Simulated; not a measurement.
## Step by step: CdCl2, 15 steps of 3.0 fs from 500 K

Level of theory: DFT, PBEsol, all-electron LAPW, scalar-relativistic.

Command: `dft run input.yaml --threads 2 --pin off --max-ram 6144MiB --backend cpu --events-out ev --progress --plain --runs-dir out` The run took 13 min on 2 threads of Arm Neoverse V1, with other jobs on the host, peak memory 0.65 GiB.

```yaml
crystal:
  lattice:
    - [1.925, 1.1113992682, 5.82]
    - [-1.925, 1.1113992682, 5.82]
    - [0.0, -2.2227985364, 5.82]
  atoms:
    - { symbol: Cd, position: [0.0, 0.0, 0.0] }
    - { symbol: Cl, position: [0.25, 0.25, 0.25] }
    - { symbol: Cl, position: [0.75, 0.75, 0.75] }
kpoints:
  mp_grid: { grid: [6, 6, 6] }
scf:
  occupations: { method: fermi_dirac, width: 0.08 }
hamiltonian:
  xc: pbesol
  pseudopotentials: { kind: all_electron, lapw: { basis_error: 0.001 } }
output:
  forces: true
  stress: true
md:
  timestep: 3.0
  n_steps: 15
  ensemble: nve
  temperature: 500
  initial_velocities: maxwell_boltzmann
  seed: 631279
```

The geometry is COD entry 9009125, unchecked; take it as a test cell. Its inner coordinates are ideal values, not refined ones.

Each frame lists Cartesian positions (Å) and forces (eV/Å). Free energies count from the first step, -177247.0177 eV.

Step 0 (t = 0.0 fs): E = 0.0 meV, T = 500 K, conserved energy 0.0 meV

```
Cd    0.0000    0.0000    0.0000     0.000   0.000   0.000
Cl    0.0000    0.0000    4.3650     0.000   0.000   0.317
Cl    0.0000    0.0000   13.0950     0.000   0.000  -0.317
```

Step 1 (t = 3.0 fs): E = -5.0 meV, T = 519 K, conserved energy 0.0 meV

```
Cd    0.0017    0.0046    0.0044    -0.016  -0.037  -0.070
Cl    0.0033   -0.0105    4.3681    -0.004   0.024   0.290
Cl   -0.0088   -0.0040   13.0780     0.019   0.013  -0.221
```

Step 2 (t = 6.0 fs): E = -7.5 meV, T = 529 K, conserved energy -0.1 meV

```
Cd    0.0035    0.0091    0.0087    -0.036  -0.079  -0.140
Cl    0.0065   -0.0210    4.3720    -0.008   0.050   0.257
Cl   -0.0175   -0.0080   13.0605     0.043   0.029  -0.117
```

Step 3 (t = 9.0 fs): E = -7.1 meV, T = 527 K, conserved energy -0.1 meV

```
Cd    0.0052    0.0136    0.0129    -0.061  -0.124  -0.209
Cl    0.0098   -0.0314    4.3765    -0.012   0.077   0.218
Cl   -0.0261   -0.0119   13.0428     0.073   0.047  -0.009
```

Step 4 (t = 12.0 fs): E = -3.6 meV, T = 513 K, conserved energy -0.1 meV

```
Cd    0.0068    0.0180    0.0169    -0.091  -0.175  -0.278
Cl    0.0130   -0.0415    4.3815    -0.016   0.106   0.174
Cl   -0.0346   -0.0156   13.0250     0.108   0.069   0.104
```

Step 5 (t = 15.0 fs): E = +3.2 meV, T = 487 K, conserved energy -0.1 meV

```
Cd    0.0084    0.0223    0.0207    -0.127  -0.229  -0.344
Cl    0.0162   -0.0515    4.3869    -0.021   0.137   0.125
Cl   -0.0428   -0.0192   13.0074     0.148   0.092   0.218
```

Step 6 (t = 18.0 fs): E = +13.2 meV, T = 449 K, conserved energy -0.1 meV

```
Cd    0.0099    0.0264    0.0243    -0.167  -0.288  -0.406
Cl    0.0193   -0.0610    4.3927    -0.027   0.170   0.073
Cl   -0.0506   -0.0226   12.9904     0.193   0.118   0.334
```

Step 7 (t = 21.0 fs): E = +25.9 meV, T = 400 K, conserved energy 0.0 meV

```
Cd    0.0112    0.0302    0.0275    -0.210  -0.349  -0.465
Cl    0.0223   -0.0702    4.3986    -0.032   0.204   0.018
Cl   -0.0579   -0.0257   12.9742     0.242   0.145   0.447
```

Step 8 (t = 24.0 fs): E = +40.9 meV, T = 342 K, conserved energy 0.0 meV

```
Cd    0.0124    0.0338    0.0304    -0.255  -0.411  -0.517
Cl    0.0253   -0.0789    4.4046    -0.038   0.239  -0.039
Cl   -0.0647   -0.0284   12.9591     0.293   0.173   0.556
```

Step 9 (t = 27.0 fs): E = +57.2 meV, T = 279 K, conserved energy +0.1 meV

```
Cd    0.0134    0.0371    0.0328    -0.300  -0.474  -0.562
Cl    0.0282   -0.0869    4.4105    -0.045   0.274  -0.095
Cl   -0.0707   -0.0308   12.9453     0.345   0.200   0.657
```

Step 10 (t = 30.0 fs): E = +74.0 meV, T = 215 K, conserved energy +0.1 meV

```
Cd    0.0142    0.0400    0.0349    -0.342  -0.533  -0.600
Cl    0.0310   -0.0943    4.4161    -0.051   0.308  -0.150
Cl   -0.0759   -0.0326   12.9332     0.393   0.225   0.749
```

Step 11 (t = 33.0 fs): E = +89.9 meV, T = 153 K, conserved energy +0.2 meV

```
Cd    0.0147    0.0425    0.0365    -0.379  -0.588  -0.627
Cl    0.0336   -0.1010    4.4214    -0.058   0.342  -0.202
Cl   -0.0802   -0.0339   12.9229     0.436   0.246   0.829
```

Step 12 (t = 36.0 fs): E = +104.0 meV, T = 99 K, conserved energy +0.3 meV

```
Cd    0.0149    0.0446    0.0376    -0.407  -0.635  -0.645
Cl    0.0361   -0.1068    4.4262    -0.064   0.372  -0.249
Cl   -0.0833   -0.0345   12.9146     0.471   0.262   0.894
```

Step 13 (t = 39.0 fs): E = +115.1 meV, T = 56 K, conserved energy +0.3 meV

```
Cd    0.0148    0.0461    0.0382    -0.425  -0.672  -0.652
Cl    0.0385   -0.1117    4.4304    -0.070   0.399  -0.289
Cl   -0.0853   -0.0346   12.9086     0.495   0.273   0.941
```

Step 14 (t = 42.0 fs): E = +122.3 meV, T = 29 K, conserved energy +0.4 meV

```
Cd    0.0143    0.0472    0.0383    -0.431  -0.697  -0.648
Cl    0.0407   -0.1156    4.4338    -0.075   0.421  -0.322
Cl   -0.0861   -0.0339   12.9048     0.506   0.276   0.970
```

Step 15 (t = 45.0 fs): E = +125.1 meV, T = 18 K, conserved energy +0.4 meV

```
Cd    0.0136    0.0477    0.0379    -0.424  -0.709  -0.634
Cl    0.0427   -0.1185    4.4365    -0.079   0.437  -0.346
Cl   -0.0857   -0.0326   12.9034     0.503   0.272   0.980
```

(1) What is the mean temperature over the last 8 frames?

Answers

(1) 149 K; so short a run of so small a cell isn't equilibrated.
